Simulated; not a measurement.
ZnF2 and the effect of the functional

```cif
data_structure
_symmetry_space_group_name_H-M 'P4_2/mnm'
_symmetry_Int_Tables_number 136
_cell_length_a 4.7048
_cell_length_b 4.7048
_cell_length_c 3.1338
_cell_angle_alpha 90.000
_cell_angle_beta 90.000
_cell_angle_gamma 90.000
_cell_volume 69.37
loop_
_atom_site_label
_atom_site_type_symbol
_atom_site_symmetry_multiplicity
_atom_site_Wyckoff_symbol
_atom_site_fract_x
_atom_site_fract_y
_atom_site_fract_z
_atom_site_occupancy
Zn1 Zn 2 a 0.50000 0.50000 0.50000 1
F1 F 4 f 0.80240 0.19760 0.50000 1
```

Kept alike: task band structure; k mesh 6 × 6 × 9; occupations fermi-dirac, width 0.05 eV; no spin polarisation. Program: an electronic-structure code, all-electron LAPW, scalar-relativistic. The mesh is that of the run's cell of 6 atoms. No spin-orbit coupling.

| functional | band gap (eV) | pressure (GPa) |
| --- | --- | --- |
| LDA | 3.348 | -5.76 |
| PBE | 3.576 | 5.80 |
| PBEsol | 3.429 | 0.11 |

Pressure is positive in compression. Gaps are the smaller of the mesh's and the band path's.

Question: What does the functional change here?

Answer: The band gap runs from 3.348 (LDA) to 3.576 eV (PBE). From PBE: LDA -0.228; PBEsol -0.147. The pressure runs from -5.76 (LDA) to 5.80 GPa (PBE). From PBE: LDA -11.56; PBEsol -5.69.

Wall time of the runs with 6 atoms in the input: LDA band structure, 29 s; PBEsol band structure, 30 s; PBE band structure, 30 s. They ran on 4 threads of Arm Neoverse V1. The times give a sense of scale, and aren't a controlled comparison. The hosts were shared, and the program was a development build.
